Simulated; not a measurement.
Mg2PbO4 (Pbam) from a database of computed structures: a band-structure calculation in a PAW code (PBE). The geometry is the r2SCAN minimum.

input.yaml:
```yaml
crystal:
  lattice:
    - [5.2135469739, 0.0, 0.0]
    - [0.0, 10.1580391852, 0.0]
    - [0.0, 0.0, 3.1631947463]
  atoms:
    - { symbol: Mg, position: [0.0206379438, 0.2846965103, 0.0] }
    - { symbol: Mg, position: [0.4793620562, 0.7846965103, 0.0] }
    - { symbol: Mg, position: [0.5206379438, 0.2153034897, 0.0] }
    - { symbol: Mg, position: [0.9793620562, 0.7153034897, 0.0] }
    - { symbol: Pb, position: [0.0, 0.0, 0.5] }
    - { symbol: Pb, position: [0.5, 0.5, 0.5] }
    - { symbol: O, position: [0.2284289625, 0.8218730918, 0.5] }
    - { symbol: O, position: [0.2131153533, 0.0975875692, 0.0] }
    - { symbol: O, position: [0.2868846467, 0.5975875692, 0.0] }
    - { symbol: O, position: [0.2715710375, 0.3218730918, 0.5] }
    - { symbol: O, position: [0.7284289625, 0.6781269082, 0.5] }
    - { symbol: O, position: [0.7131153533, 0.4024124308, 0.0] }
    - { symbol: O, position: [0.7868846467, 0.9024124308, 0.0] }
    - { symbol: O, position: [0.7715710375, 0.1781269082, 0.5] }
kpoints:
  mp_grid: { grid: [6, 4, 8] }
  band_path:
    path:
      - [[0.0, 0.0, 0.0], [0.5, 1.283542351901e-33, 1.028299541265e-34], [0.5, 0.5, 8.481600207373e-35], [3.809157777973e-50, 0.5, -1.801395205282e-35], [0.0, 0.0, 0.0], [-1.674033745687e-51, 1.680563262495e-50, 0.5], [0.5, 1.283542351901e-33, 0.5], [0.5, 0.5, 0.5], [2.555052403561e-50, 0.5, 0.5], [-1.674033745687e-51, 1.680563262495e-50, 0.5]]
      - [[0.5, 1.283542351901e-33, 1.028299541265e-34], [0.5, 1.283542351901e-33, 0.5]]
      - [[3.809157777973e-50, 0.5, -1.801395205282e-35], [2.555052403561e-50, 0.5, 0.5]]
      - [[0.5, 0.5, 8.481600207373e-35], [0.5, 0.5, 0.5]]
    npoints: 10
hamiltonian:
  xc: pbe
scf:
  occupations: { method: fermi_dirac, width: 0.02 }
  n_extra_bands: 7
output:
  forces: true
  stress: true
  eigenvalues: true
  write_density: true
  write_potential: true
  elf: true
  volumetric_format: npy
```

Wall time 11 s on 1 × NVIDIA H100 80GB HBM3 with 2 threads of AMD EPYC 7R13 Processor (Zen 3) (shared host); peak host memory 1.5 GiB.

Main lines of the log:
```
scf.n_extra_bands = 7 over 58 filled bands (N_el = 116.0): the run solves 65 bands
Pseudopotential: Mg, paw, valence charge 10, recommended cutoff 420 eV (normal)
Pseudopotential: Pb, paw, valence charge 14, recommended cutoff 420 eV (normal)
Pseudopotential: O, paw, valence charge 6, recommended cutoff 420 eV (normal)
Functional definition: PBE
  parameter kappa = 0.804
  parameter beta = 0.06672455060314922
  exchange = pbe_x(kappa = kappa, mu = beta*pi^2/3)
  correlation = pbe_c(beta = beta)
Crystal: 14 atoms, lattice volume = 167.521 Å³
Basis set: ecut = 420 eV, 3263 PW (Γ)
Symmetry: 8 space group operations
Space group: Pbam (ITA 55)
k-points: 60 of 192
SCF converged after 7 iterations
Free energy (F): -36053.286223 eV
Fermi energy:    8.390060 eV
--- Forces (eV/Å), atoms counted from 1 ---
  atom   1  Mg      0.00535      0.03758      0.00000
  atom   2  Mg    -0.00535      0.03758      0.00000
  atom   3  Mg      0.00535    -0.03758      0.00000
  atom   4  Mg    -0.00535    -0.03758      0.00000
  atom   5  Pb      0.00000      0.00000      0.00000
  atom   6  Pb      0.00000      0.00000      0.00000
  atom   7  O       0.11739    -0.15414      0.00000
  atom   8  O       0.23434      0.11007      0.00000
  atom   9  O     -0.23434      0.11007      0.00000
  atom  10  O     -0.11739    -0.15414      0.00000
  atom  11  O       0.11739      0.15414      0.00000
  atom  12  O       0.23434    -0.11007      0.00000
  atom  13  O     -0.23434    -0.11007      0.00000
  atom  14  O     -0.11739      0.15414      0.00000
--- Stress (GPa, compression-positive) ---
        5.314164       0.000000       0.000000
        0.000000       5.465340       0.000000
        0.000000       0.000000       5.651944
  P = ⅓ Tr σ = 5.4771 GPa (54.771 kbar)
--- Band table (eV; the first three rows and the last of 60) ---
  k-point 0: bands = […, 6.9832, 7.0549, 7.1725, 7.2470, 7.4003, 7.4460, 9.0771, 11.0031, 13.5977, 14.0029, …]
  k-point 1: bands = […, 6.7861, 7.0030, 7.0834, 7.2236, 7.2251, 7.3740, 9.7757, 11.0630, 14.0498, 14.4362, …]
  k-point 2: bands = […, 6.6643, 6.9028, 7.0339, 7.0848, 7.2119, 7.2440, 10.8823, 11.1057, 14.5384, 14.8926, …]
  k-point 59: bands = […, 6.5883, 6.5883, 6.8112, 6.8112, 7.0292, 7.0292, 11.3591, 11.3591, 14.8275, 14.8275, …]
```

The rows of the band table are 0: (0, 0, 0) = Γ, 1: (0, 0, 1/8), 2: (0, 0, 1/4), 59: (-1/2, -1/2, -1/2) = R.

Levels along the path, in eV from the valence top (v1 is the last filled band, c1 the first empty one):
```
point  distance (1/Å)     v3     v2     v1    c1    c2    c3
    Γ            0.00  -0.46  -0.30  -0.26  1.37  3.30  5.90
    ·            0.30  -0.50  -0.36  -0.27  2.02  3.13  6.05
    X            0.60  -0.45  -0.31  -0.31  2.72  2.72  6.02
    ·            0.76  -0.45  -0.45  -0.45  2.79  2.79  5.97
    S            0.91  -0.64  -0.44  -0.44  2.85  2.85  5.92
    ·            1.21  -0.74  -0.41  -0.41  2.67  2.67  6.07
    Y            1.51  -0.52  -0.38  -0.38  2.42  2.42  6.32
    ·            1.67  -0.47  -0.37  -0.32  1.73  3.04  6.04
    Γ            1.82  -0.46  -0.30  -0.26  1.37  3.30  5.90
    ·            2.32  -0.62  -0.49  -0.46  3.18  3.40  6.84
    Z            2.82  -0.74  -0.69   0.00  3.18  4.13  6.54
    ·            3.12  -0.79  -0.66  -0.17  3.34  3.87  6.62
    U            3.42  -1.03  -0.58  -0.58  3.58  3.58  7.06
    ·            3.57  -0.93  -0.63  -0.63  3.62  3.62  7.09
    R            3.73  -0.89  -0.67  -0.67  3.66  3.66  7.13
    ·            4.03  -0.93  -0.55  -0.55  3.67  3.67  6.94
    T            4.33  -0.83  -0.53  -0.53  3.69  3.69  6.86
    ·            4.49  -0.77  -0.75  -0.15  3.34  4.01  6.63
    Z            4.64  -0.74  -0.69   0.00  3.18  4.13  6.54
    X            4.64  -0.45  -0.31  -0.31  2.72  2.72  6.02
    ·            5.04  -0.84  -0.35  -0.35  3.27  3.27  6.61
    ·            5.53  -0.98  -0.56  -0.56  3.58  3.58  7.11
    U            5.63  -1.03  -0.58  -0.58  3.58  3.58  7.06
    Y            5.63  -0.52  -0.38  -0.38  2.42  2.42  6.32
    ·            5.93  -0.52  -0.37  -0.37  2.85  2.85  6.63
    ·            6.43  -0.70  -0.41  -0.41  3.65  3.65  6.86
    T            6.63  -0.83  -0.53  -0.53  3.69  3.69  6.86
    S            6.63  -0.64  -0.44  -0.44  2.85  2.85  5.92
    ·            6.83  -0.56  -0.52  -0.52  2.97  2.97  6.14
    ·            7.32  -0.90  -0.58  -0.58  3.57  3.57  7.21
    R            7.62  -0.89  -0.67  -0.67  3.66  3.66  7.13
```

Planar averages along the third cell vector, from rho_z.tsv and v_z.tsv (valence density with its augmentation; electrostatic potential energy of an electron, of which only differences have a meaning):
```
z (Å)  ρ (e/Å³)  v_es (eV)
 0.00     1.540      -1.58
 0.13     1.388      -0.95
 0.26     1.022       0.78
 0.40     0.641       3.12
 0.53     0.389       5.49
 0.66     0.284       7.12
 0.79     0.276       7.46
 0.92     0.331       6.81
 1.05     0.443       5.55
 1.19     0.603       4.27
 1.32     0.776       3.22
 1.45     0.908       2.50
 1.58     0.957       2.25
 1.71     0.908       2.50
 1.85     0.776       3.22
 1.98     0.603       4.27
 2.11     0.443       5.55
 2.24     0.331       6.81
 2.37     0.276       7.46
 2.50     0.284       7.12
 2.64     0.389       5.49
 2.77     0.641       3.12
 2.90     1.022       0.78
 3.03     1.388      -0.95
```

The PBE gap is indirect, 1.37 eV (Z to Γ), below the direct gap of 1.63 eV at Γ. Edges are sought over the mesh and the listed points. The mean pressure at these positions is +5.48 GPa, compression counted positive. The largest force is 0.26 eV/Å.

Calculated for a static, non-magnetic cell.

Spin-orbit coupling is left out; in compounds of Pb, Bi, Tl or Hg it can lower a gap by up to about 1 eV, split its edges or invert the bands.
